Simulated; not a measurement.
**Epitaxial strain in Ti$_{2}$O: moduli and critical thickness**

The calculation used DFT PBE, scalar-relativistic, plane waves, PAW. Settings: 420 eV cutoff, 18×18×10 k-mesh, Gaussian smearing of 0.10 eV, no spin polarisation.

The relaxed crystal:

```
CELL_PARAMETERS angstrom
2.97900 0.00000 0.00000
-1.48950 2.57989 0.00000
0.00000 0.00000 4.80502
ATOMIC_POSITIONS crystal
Ti 0.66667 0.33333 0.26616
Ti 0.33333 0.66667 0.73384
O 0.00000 0.00000 0.00000
```

The a-b plane is strained alike in both directions, as on a substrate, while c and the atoms relax within the symmetry that the strain leaves. Stress is positive in compression; energies are free energies at the smearing used, per atom. In a metal the modulus and the response of c depend on the k mesh and the smearing, and in simple metals such as Al they can be off by tens of per cent.

```
strain (%) c (Å)  σ in plane (GPa)  ΔE (meV/atom)
      -3.0  4.9030             11.60          25.32
      -2.0  4.8702              7.39          10.89
      -1.0  4.8378              3.51           2.62
      +0.0  4.8050             -0.02           0.00
      +1.0  4.7733             -3.30           2.60
      +2.0  4.7414             -6.29          10.07
      +3.0  4.7093             -9.00          21.93
```

Problem. Get the biaxial modulus twice, from the stresses and from the energies of the innermost pair.

Solution. From stress: M = −Δσ/Δε = (3.51 − (-3.30)) / 0.020 = 341 GPa. Two in-plane directions each store σε/2, so the energy density is Mε²: M = (mean ΔE)/(V ε²) = 2.61 meV / (12.310 Å³ × 0.010²) × 0.16022 GPa Å³/meV = 340 GPa. The two agree.

Problem. How well does Mε², with M from the stresses, predict the outermost points?

Solution. 23.5 meV predicted against 25.3 computed at -3.0 %; 23.5 meV predicted against 21.9 computed at +3.0 %. Compression costs more than stretching, the usual sign of bonds that stiffen as they shorten.

Problem. How does c respond, and up to what thickness can a film with 1 % or 2 % misfit stay coherent on a thick substrate?

Solution. c answers with ε_c = −0.67 ε. In an isotropic solid that ratio is 2ν/(1 − ν), so ν = r/(2 + r) = 0.25. A film of thickness h stores Mε²h per area, 34.1 mJ/m² per nm at 1 %. The Matthews–Blakeslee balance for pure edge misfit dislocations, h = b/(8πf(1 + ν)) × (ln(h/b) + 1), with b taken as the in-plane vector a = 2.98 Å, solved by iteration, gives 3.2 nm at f = 1 % and 1.1 nm at 2 %. This is an isotropic estimate in which the moduli cancel; the real Burgers vector, glide system, anisotropy and slow kinetics can shift it by a factor of a few, mostly upward.

Wall time of the runs with 3 atoms in the input, where recorded: PBE single point, 11 s; PBE cell relaxation (6 runs), 33 to 45 s each. They ran on one thread (processor not recorded). This isn't a like-for-like benchmark. The program was a development build.
